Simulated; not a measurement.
Settings compared: LaBi2Au

Run with:

```bash
dft run input.yaml --threads 1 --pin off --max-ram 2560MiB --backend cpu --events-out ev --progress --plain --runs-dir out
```

The input file (plane waves):

```yaml
crystal:
  lattice:
    - [4.639228, 0.0, 0.0]
    - [0.0, 4.639228, 0.0]
    - [0.0, 0.0, 9.970877]
  atoms:
    - { symbol: Bi, position: [0.25, 0.25, 0.818] }
    - { symbol: Bi, position: [0.75, 0.75, 0.182] }
    - { symbol: La, position: [0.75, 0.75, 0.7622] }
    - { symbol: La, position: [0.25, 0.25, 0.2378] }
    - { symbol: Bi, position: [0.75, 0.25, 0.5] }
    - { symbol: Bi, position: [0.25, 0.75, 0.5] }
    - { symbol: Au, position: [0.75, 0.25, 0.0] }
    - { symbol: Au, position: [0.25, 0.75, 0.0] }
  symmetry: { tolerance: 0.0003 }
kpoints:
  mp_grid: { grid: [4, 4, 2], shift: [0, 0, 0] }
magnetization:
  spin_polarized: false
scf:
  occupations: { method: fermi_dirac }
hamiltonian:
  pseudopotentials: { kind: paw }
  xc: pbe
basis:
  ecutwfc: 420
output:
  forces: true
  stress: true
  eigenvalues: true
  write_density: true
  write_potential: true
  elf: true
  volumetric_format: npy
relax:
  max_steps: 40
  cell: {}
```

Origin of the cell: a database entry, scaled a little.

The smearing width isn't typed, so it takes its default of 0.1 eV.

Output of this run (shortened):

```
Pseudopotentials: kind: paw
Pseudopotential: Bi, paw, valence charge 15, recommended cutoff 420 eV (normal), Bi.paw
Pseudopotential: La, paw, valence charge 11, recommended cutoff 420 eV (normal), La.paw
Pseudopotential: Au, paw, valence charge 19, recommended cutoff 420 eV (normal), Au.paw
Functional definition: PBE
  exchange = pbe_x(kappa = kappa, mu = beta*pi^2/3)
  correlation = pbe_c(beta = beta)
Crystal: 8 atoms, lattice volume = 214.598 Å³
Basis set: ecut = 420 eV, 4177 PW (Γ), exchange–correlation on 64×64×144 points (8 copies of the dense FFT grid, shifted against one another)
Bands: 72, of which v1, the nominal top of the filled ones, is band 60 counted from 1 (59 counted from 0)
Symmetry: 16 space group operations
Space group: P4/nmm (ITA 129), of the structure as read, at distance tolerance 1.8e-3 Å
[… 7 lines left out …]
Initial density: superposition of atomic densities (neutral atoms: chi_scale 0, normalization atom), corrected by the library's trained network
Functional: x = pbe(κ = 0.804, μ = 0.219515), c = pbe(β = 0.066725)
SCF iter   1: F=—  HF=-88390.134093 eV  Δρ=2.92e-3  dr2=1.55e-1
SCF iter   2: F=—  HF=-88390.132741 eV  Δρ=1.84e-3  dr2=6.84e-2
SCF iter   3: F=—  HF=-88390.125740 eV  Δρ=4.84e-4  dr2=5.77e-3
SCF iter   4: F=—  HF=-88390.125144 eV  Δρ=2.77e-4  dr2=5.67e-4
SCF iter   5: F=—  HF=-88390.125115 eV  Δρ=1.03e-4  dr2=3.15e-5
SCF iter   6: F=—  HF=-88390.125335 eV  Δρ=3.15e-5  dr2=4.81e-6
SCF iter   7: F=—  HF=-88390.125335 eV  Δρ=8.59e-6  dr2=2.83e-7
SCF iter   8: F=-88390.125335 eV  HF=-88390.125335 eV  Δρ=2.84e-6  dr2=3.24e-8
relax step   1: F+E_penalty+E_count = -88390.125335 eV  Δ(F+E_penalty+E_count) = +0.000e0 eV  max|allowed force component| = 2.743e-1 eV/Å  Δτ_max = 0.0000 Å  P = +4.380 GPa  Ω = 214.598 Å³ […]
relax step   2: F+E_penalty+E_count = -88390.187744 eV  Δ(F+E_penalty+E_count) = -6.241e-2 eV  max|allowed force component| = 2.243e-1 eV/Å  Δτ_max = 0.0252 Å  P = -2.797 GPa  Ω = 238.937 Å³ […]
relax step   3: F+E_penalty+E_count = -88390.297493 eV  Δ(F+E_penalty+E_count) = -1.097e-1 eV  max|allowed force component| = 7.245e-2 eV/Å  Δτ_max = 0.0171 Å  P = -0.368 GPa  Ω = 229.153 Å³ […]
relax step   4: F+E_penalty+E_count = -88390.300676 eV  Δ(F+E_penalty+E_count) = -3.184e-3 eV  max|allowed force component| = 1.883e-2 eV/Å  Δτ_max = 0.0113 Å  P = +0.051 GPa  Ω = 227.811 Å³ […]
relax step   5: F+E_penalty+E_count = -88390.301341 eV  Δ(F+E_penalty+E_count) = -6.646e-4 eV  max|allowed force component| = 8.511e-3 eV/Å  Δτ_max = 0.0058 Å  P = +0.047 GPa  Ω = 227.777 Å³ […]
relax step   6: F+E_penalty+E_count = -88390.302018 eV  Δ(F+E_penalty+E_count) = -6.773e-4 eV  max|allowed force component| = 4.424e-3 eV/Å  Δτ_max = 0.0084 Å  P = +0.013 GPa  Ω = 227.883 Å³ […]
relax step   7: F+E_penalty+E_count = -88390.304270 eV  Δ(F+E_penalty+E_count) = -2.251e-3 eV  max|allowed force component| = 4.392e-3 eV/Å  Δτ_max = 0.0000 Å  P = +0.007 GPa  Ω = 227.883 Å³  stress off target by 1.97e-2 GPa […]
SCF 7 converged in 7 iterations: F = -88390.304270 eV  dr2 = 6.98e-12
basis re-selected at this cell: Δ(F+E_penalty+E_count) = -2.251e-3 eV, ΔP = -0.006 GPa vs the last step (what re-selecting the basis moved, of the pressure what is left beyond the Pulay corre […]
SCF converged after 7 iterations
Free energy (F): -88390.304270 eV
Harris-Foulkes:  -88390.304270 eV  (|F-HF|=0.00e0)
Internal energy: -88390.177279 eV  (E = F + TS)
E sigma→0 (E₀):  -88390.240775 eV
Entropy (-TS):   -0.126990 eV (-15.874 meV/atom)
Fermi energy:    12.958245 eV
--- Per-component energies (eV) ---
  E_band       = -993.074535
  E_kinetic    = 2804.647121
  E_local      = -12921.568197  (includes V_loc(G=0)·N_el)
  E_nonlocal   = 2575.871210
  E_hartree    = 4984.696148
  E_xc         = -1339.319528
  E_vxc        = -1422.524243  (∫ρ·V_xc dr)
  E_paw        = -72902.180277  (= ΣΔE_a)
  E_vpaw       = -1998.893702  (= ΣTr[D̂ρ^β])
  E_aug_tail   = 0.001092  (compensation charges beyond the density's cutoff)
  E_ewald      = -11592.324847
  E_smearing   = -0.126990  (= −TS)
  Σ components = -88390.304270   (vs F -88390.304270, Δ=0.00e0)
--- Forces (eV/Å), atoms counted from 1 ---
  atom   1  Bi     0.000000     0.000000     0.003459
  atom   2  Bi     0.000000     0.000000    -0.003459
  atom   3  La     0.000000     0.000000    -0.004392
  atom   4  La    -0.000000     0.000000     0.004392
  atom   5  Bi    -0.000000     0.000000     0.000000
  atom   6  Bi     0.000000     0.000000    -0.000000
  atom   7  Au    -0.000000     0.000000    -0.000000
  atom   8  Au    -0.000000     0.000000     0.000000
  max |Σ_I F_I| component: 1.39e-17 eV/Å
--- Stress (GPa, compression-positive) ---
        0.019689      -0.000000       0.000000
       -0.000000       0.019689      -0.000000
        0.000000      -0.000000      -0.018770
  P = ⅓ Tr σ = 0.0069 GPa (0.069 kbar)
--- Relaxed structure (6 steps of the walk, 6 accepted, 1 SCFs on fresh bases) ---
  F+E_penalty+E_count = -88390.304270 eV   max|allowed force component| = 4.392e-3 eV/Å   (the final SCF, on the basis selected at the relaxed cell)
  cell:  # Å, volume = 227.8828 Å³
    - [4.766407, 0.0, 0.0]
    - [0.0, 4.766407, 0.0]
    - [0.0, 0.0, 10.030654]
  atoms:
    - { symbol: Bi, position: [0.25, 0.25, 0.815611] }
    - { symbol: Bi, position: [0.750000, 0.750000, 0.184389] }
    - { symbol: La, position: [0.750000, 0.750000, 0.767003] }
    - { symbol: La, position: [0.25, 0.25, 0.232997] }
    - { symbol: Bi, position: [0.750000, 0.25, 0.500000] }
    - { symbol: Bi, position: [0.25, 0.750000, 0.500000] }
    - { symbol: Au, position: [0.750000, 0.25, 0.0] }
    - { symbol: Au, position: [0.25, 0.750000, 0.0] }
```

The same input was run again with these changes:

1. `hamiltonian.pseudopotentials` { kind: paw } → { kind: paw, source: jth }; `basis.ecutwfc` 420 → "600 eV"
2. `magnetization` { spin_polarized: false } → { spin_polarized: true } (starts: random); `hamiltonian.hubbard` default → { sites: [{ species: La, l: f, u_eff: 4.0 }], double_counting: fll }; typed moments: Bi1 4, Bi2 1, La3 2, La4 -1, Bi5 -4, Bi6 -4, Au7 4, Au8 4
3. `scf.mixing.algorithm` default → anderson; `scf.mixing.beta` default → 0.2; `basis.ecutrho_ratio` default → 8
4. `basis.ecutwfc` 420 → "800 eV"

```tsv
run	end	SCF iterations	volume (Å³/atom)	max force component (eV/Å)	moment (μB)	ΔE(σ→0) (meV/atom)
base	converged	50	28.49	0.004	–	0
1	converged	69	28.51	0.001	–	–
2	converged	81	28.71	0.004	0.00	–
3	converged	74	28.48	0.004	–	0.04
4	converged	51	28.48	0.004	–	-1.35
```

Energies are compared only where functional, datasets, charge and starting cell are the same.

Caveats of the base run: no spin-orbit coupling, though heavy elements are present; the k mesh is coarse if the cell is a metal; the relaxation held the start's symmetry, so the end may be a saddle point.

Run 1: the cutoff lies below the datasets' advice.
Run 2: a starting moment was lost; the end state was compared with a single point and may differ.

The base run ran for 92 s on 1 thread of Intel(R) Xeon(R) Platinum 8259CL CPU @ 2.50GHz (Skylake/Cascade Lake), with other jobs on the host, peak memory 0.69 GiB, from the program's own first density.
